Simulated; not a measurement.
## Two states of Mn₂As₂O₇

```yaml
crystal:
  lattice:
    - [3.38009, 4.38765, 0.00000]
    - [3.38009, -4.38765, 0.00000]
    - [1.05955, 0.00000, -4.69279]
  atoms:
    - { symbol: As, position: [0.77188, 0.77188, 0.40660] }
    - { symbol: As, position: [0.22812, 0.22812, 0.59340] }
    - { symbol: Mn, position: [0.69269, 0.30731, 0.00000] }
    - { symbol: Mn, position: [0.30731, 0.69269, 0.00000] }
    - { symbol: O, position: [0.60690, 0.60690, 0.72080] }
    - { symbol: O, position: [0.39310, 0.39310, 0.27920] }
    - { symbol: O, position: [0.00000, 0.00000, 0.50000] }
    - { symbol: O, position: [0.60860, 0.92600, 0.21640] }
    - { symbol: O, position: [0.07400, 0.39140, 0.78360] }
    - { symbol: O, position: [0.39140, 0.07400, 0.78360] }
    - { symbol: O, position: [0.92600, 0.60860, 0.21640] }
```

Method: PBE; PAW, plane waves to 420 eV, 4×4×4 Γ-centred mesh, tetrahedron occupations, atoms fixed.

State A: Mn3 up, Mn4 up (collinear spin). State B: Mn3 up, Mn4 down (collinear spin).

Question: Compare the two self-consistent states.

Answer: State B is lower by 4.0 meV an atom at zero smearing.

| state | free energy (meV/atom) | largest moment in a small sphere (μB) | net moment (μB/cell) | gap on mesh (eV) | pressure (GPa) | largest force (eV/Å) |
| --- | --- | --- | --- | --- | --- | --- |
| A | 4.0 | 4.13 | 10.00 | 0.62 | 7.2 | 1.16 |
| B | 0.0 | 4.11 | 0.00 | 1.02 | 7.2 | 1.20 |

Origin: a database entry at a rescaled volume. Caveats: empty levels are not fully converged; forces and stress under tetrahedra may miss the slope of the energy.

Of two timed runs behind this (inputs of 11 atoms), the shorter took 7.1 s of wall time and the longer 57 s, on 2 threads (processor not recorded). The program was a development build.
